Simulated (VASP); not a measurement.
A calculation with VASP 6.6.1 of SmBi (native input, structure from a POSCAR):

INCAR

```
SYSTEM = SmBi
PREC = Accurate
ENCUT = 500
EDIFF = 1E-6
ISMEAR = 0
SIGMA = 0.05
LREAL = .FALSE.
LASPH = .TRUE.
NELM = 120
ALGO = Normal
ISIF = 2
LWAVE = .FALSE.
LCHARG = .FALSE.
ISPIN = 2
MAGMOM = 0 5
LORBIT = 11
LMAXMIX = 6
GGA = RP
```

File KPOINTS:

```
regular mesh
0
G
  6 6 8
  0 0 0
```

Contents of POSCAR:

```
SmBi
4.1958
    0.999991181658      0.000000000000      0.000000000000
    0.000000000000      0.999991181658      0.000000000000
    0.000000000000      0.000000000000      0.824187759188
Bi Sm
1 1
Direct
    0.5000000000      0.5000000000      0.5000000000
    0.0000000000      0.0000000000      0.0000000000
```

Potentials or basis: VASP PAW PBE potentials, release 64 (Bi, Sm).

Run with:

```console
$ cat potpaw_PBE.64/Bi/POTCAR potpaw_PBE.64/Sm/POTCAR > POTCAR
$ mpirun -np 1 vasp_std > vasp.out
```

Measurements of this composition are mostly on another form, of space group No. 225.

Q: Write the same calculation in another form: ASE script, structure from a P1 CIF.

A: As run:

File run.py:

```python
from ase.calculators.vasp import Vasp
from ase.dft.bandgap import bandgap
from ase.io import read

atoms = read('SmBi.cif')
atoms.set_initial_magnetic_moments([0.0, 5.0])
calc = Vasp(
    directory='calc',
    xc='rpbe',
    pp='PBE',
    setups='minimal',
    prec='Accurate',
    encut=500,
    ediff=1e-06,
    ismear=0,
    sigma=0.05,
    lreal=False,
    lasph=True,
    nelm=150,
    algo='Fast',
    isif=2,
    lwave=False,
    lcharg=True,
    ispin=2,
    lorbit=11,
    lmaxmix=6,
    lelf=True,
    lvhar=True,
    kpts=[6, 6, 8],
    gamma=True,
    nbands=22,
)
atoms.calc = calc

print('energy (eV):', atoms.get_potential_energy())
print('free energy (eV):', atoms.get_potential_energy(force_consistent=True))
print('forces (eV/A):')
print(atoms.get_forces())
print('stress (eV/A^3, Voigt):', atoms.get_stress())
print('Fermi level (eV):', calc.get_fermi_level())
print('moment (muB):', atoms.get_magnetic_moment())
print('site moments (muB):', atoms.get_magnetic_moments())
gap, top, bottom = bandgap(calc)
print('band gap (eV):', gap, 'from (spin, k, band)', top, 'to', bottom)
```

Contents of SmBi.cif:

```cif
data_SmBi
_cell_length_a 4.19576300
_cell_length_b 4.19576300
_cell_length_c 3.45812700
_cell_angle_alpha 90.00000000
_cell_angle_beta 90.00000000
_cell_angle_gamma 90.00000000
_space_group_name_H-M_alt 'P1'
_space_group_name_Hall 'P 1'
_space_group_IT_number 1
loop_
_space_group_symop_operation_xyz
'x,y,z'
loop_
_atom_site_label
_atom_site_type_symbol
_atom_site_symmetry_multiplicity
_atom_site_Wyckoff_symbol
_atom_site_fract_x
_atom_site_fract_y
_atom_site_fract_z
_atom_site_occupancy
Bi1 Bi 1 a 0.5000000000 0.5000000000 0.5000000000 1
Sm1 Sm 1 a 0.0000000000 0.0000000000 0.0000000000 1
```

Potentials or basis: VASP PAW PBE potentials, release 64 (Bi, Sm).

Launch:

```console
$ python run.py
```

Both were run:

|  | native input, structure from a POSCAR | ASE script, structure from a P1 CIF |
| --- | --- | --- |
| Pressure | 3.7 GPa | 3.7 GPa |
| Band gap on the k mesh | none (metal or under the smearing width) | none (metal or under the smearing width) |
| Net moment | 5.90 μB per cell | 5.90 μB per cell |
| Site moments | Bi -0.10; Sm +5.53 μB | Bi -0.10; Sm +5.53 μB |
| Valence electrons inside the program's atomic spheres | Bi 4.00; Sm 13.67 | Bi 4.00; Sm 13.67 |

Keys that steer only the numerical path or the files written may differ.

Caveat: the magnetic or orbital state may not be the lowest; the PAW data sets were made with another functional, which shifts forces and pressure a little; spin-orbit coupling is left out, which moves the levels of the heavy elements; without U or exact exchange the f levels are misplaced, which can close gaps and shift moments and volumes.

Cost: of two timed runs behind this (RPBE single point; inputs of 2 atoms), the shorter took 60 s of wall time and the longer 3 min, on one MPI rank of Intel Xeon 6975P-C (Granite Rapids). The hosts were shared with other jobs, which can slow a run.
